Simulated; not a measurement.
NbAs: the effect of functional

The system is NbAs.

```
Nb As
1.0
    -1.70252    1.70252    5.76107
     1.70252   -1.70252    5.76107
     1.70252    1.70252   -5.76107
Nb As
2 2
Direct
  0.50000 0.00000 0.50000
  0.75000 0.75000 0.00000
  0.91600 0.41600 0.50000
  0.16600 0.16600 0.00000
```

The cell isn't the ideal one: volume scaled by 0.96.

Alike in all runs:

```yaml
Program: an electronic-structure code
Task: single point
Potentials_or_basis: all-electron LAPW, scalar-relativistic
Basis_error_allowed: 0.002 eV/atom
k_mesh: 11 × 11 × 11
Occupations: fermi-dirac, width 0.05 eV
Spin: no spin polarisation
```

| functional | cutoff | gap on the mesh (eV) | pressure (GPa) | largest force (eV/Å) |
| --- | --- | --- | --- | --- |
| LDA | 254 eV (chosen from the basis error) | ? | ? | ? |
| PBEsol | 255 eV (chosen from the basis error) | 0.03 | 5.2 | 0.34 |
| r2SCAN | 255 eV (chosen from the basis error) | none | 10.0 | 0.33 |

**Question.** What does the run with functional LDA give?

**Answer.** gap on the mesh none; pressure 1.7 GPa; largest force 0.33 eV/Å.

Caveats: an odd mesh through Γ misses points on the zone boundary, where band edges often lie (some runs).

A gap of «none» marks a metal or a gap under the smearing width.

Runs at the PBE level aren't shown here.

Wall times with 4 atoms in the input: PBEsol single point, 2.6 min; LDA single point, 2.7 min; r2SCAN single point, 2.8 min. They ran on 2 threads of Arm Neoverse V1. Launch command: `dft run input.yaml --threads 2 --pin off --max-ram 6144MiB --backend cpu --events-out ev --progress --plain --runs-dir out`. This isn't a like-for-like benchmark. The hosts were shared, and the program was a development build.
